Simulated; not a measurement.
# YC2 under changes of volume

One of the cells (13.945 Å³/atom); the others are scaled copies at fixed shape and fractional positions:

```
Y C
1.0
    -1.83855    1.83855    3.09410
     1.83855   -1.83855    3.09410
     1.83855    1.83855   -3.09410
Y C
1 2
Direct
  0.00000 0.00000 0.00000
  0.60490 0.60490 0.00000
  0.39510 0.39510 0.00000
```

| Property | Result |
| --- | --- |
| Program | unnamed code |
| Functional | PBE |
| Potentials or basis | built-in PAW |
| Cutoff | 420 eV (not typed: the program's choice for these potentials) |
| k mesh | 10 × 10 × 10 |
| Occupations | fermi-dirac, width 0.05 eV |
| Spin | no spin polarisation |

```csv
volume (Å³/atom),energy over the lowest point (meV/atom),pressure (GPa),largest force (eV/Å)
13.108,27.05,10.6,1.494
13.387,11.94,6.8,0.997
13.666,?,?,?
13.945,0.00,0.3,0.094
14.224,2.00,-2.5,0.317
14.503,8.64,-5.0,0.703
14.782,19.49,-7.3,1.066
```

Problem. What does the run at 13.666 Å³/atom give?

Solution. Energy over the lowest point 3.15 meV/atom; pressure 3.4 GPa; largest force 0.532 eV/Å.

Worked out: A Birch-Murnaghan fit of order 3 (a polynomial in V^(-2/3)) to the other rows has its minimum at 13.97 Å³/atom with B0 = V·E''(V) = 146 GPa and B' = 4.1 at fixed shape and positions, which overstates the stiffness. It gives 3.13 meV/atom at 13.666 Å³/atom, against the run's 3.15, and -dE/dV = 3.4 GPa, against 3.4.

Energies are extrapolated to zero smearing.

Caveats: forces of over 1 eV/Å show positions far from the minimum, so gaps and moduli don't describe the material at rest (some runs).

Cost: 7 timed runs behind this (PBE single point; inputs of 3 atoms) took 1.3 to 2.2 s of wall time each (median 1.4 s), on 2 threads of Arm Neoverse V2. Launch command: `dft run input.yaml --threads 2 --pin off --max-ram 5120MiB --backend cpu --events-out ev --progress --plain --runs-dir out`. The hosts were shared with other jobs. The program was a development build.
